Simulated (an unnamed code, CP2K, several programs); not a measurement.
Energy against volume for KAsF₆ (from a published structure), at fixed shape and fractional coordinates, computed by several methods (PBE and r2SCAN, where shown, with plane waves in the unnamed code); the cell shown is that of r2SCAN. With free coordinates or axes held, a curve is too stiff, and on another method's shape its minimum isn't the method's own volume. It is trigonal, R-3 (No. 148); conventional cell a = 7.304 Å, c = 7.171 Å, 13.80 Å³ an atom. K has 12 F at 2.86–2.93 Å; As has 6 F at 1.74 Å; F has 1 As at 1.74 Å and 2 K at 2.86–2.93 Å. Computed at 0 K without zero-point motion; spin polarisation is off. Energies count from each curve's lowest point; fits are third-order Birch-Murnaghan.

```
K As F
1.0
     3.65214    2.10856    2.39017
    -3.65214    2.10856    2.39017
     0.00000   -4.21713    2.39017
K As F
1 1 6
Direct
  0.50000 0.50000 0.50000
  0.00000 0.00000 0.00000
  0.29160 0.21065 0.92397
  0.92397 0.29160 0.21065
  0.21065 0.92397 0.29160
  0.70840 0.78935 0.07603
  0.07603 0.70840 0.78935
  0.78935 0.07603 0.70840
```

PBE/SZV (CP2K), on the shape of the cell shown:
```tsv
V (Å³/atom)	E (meV/atom)
12.148	592.70
12.976	367.57
13.805	202.93
14.633	83.82
15.461	0.00
```
The lowest point is an end point, so the minimum isn't bracketed.

light PBE (260 eV, its own mesh), on the shape of the cell shown:
```
V (Å³/atom)  E (meV/atom)
     12.700        155.61
     13.252         74.35
     13.805        120.73
     14.357         63.11
     14.909          0.00
     15.461         17.98
```
The points scatter about a smooth fit, as a low cutoff and a light mesh can make them, so no fit is quoted.

Problem. PBE, on the shape of its own relaxed cell, gives
```tsv
V (Å³/atom)	E (meV/atom)
14.741	15.48
15.211	3.65
15.682	0.00
16.152	3.13
16.623	11.93
```
What equilibrium volume and bulk modulus follow?

Solution. V₀ = 15.69 Å³ an atom and B₀ = 77 GPa.

Problem. r2SCAN, on the shape of its own relaxed cell, gives
```csv
V (Å³/atom),E (meV/atom)
12.976,17.77
13.390,4.21
13.805,0.00
14.219,3.74
14.633,14.13
```
What equilibrium volume and bulk modulus follow?

Solution. V₀ = 13.81 Å³ an atom and B₀ = 102 GPa.

PBE/DZVP (CP2K), on the shape of the cell shown:
```csv
V (Å³/atom),E (meV/atom)
12.148,194.16
12.976,86.81
13.805,26.45
14.633,0.53
15.461,0.00
```
The lowest point is an end point, so the minimum isn't bracketed.

Wall times with 8 atoms in the input, where recorded: PBE single point in the unnamed code (11 runs), 0.58 to 2.8 s each; r2SCAN single point in the unnamed code (5 runs), 4.8 to 5.7 s each. They ran on 2 threads of Arm Neoverse V2. The hosts were shared with other jobs. The unnamed code was a development build.
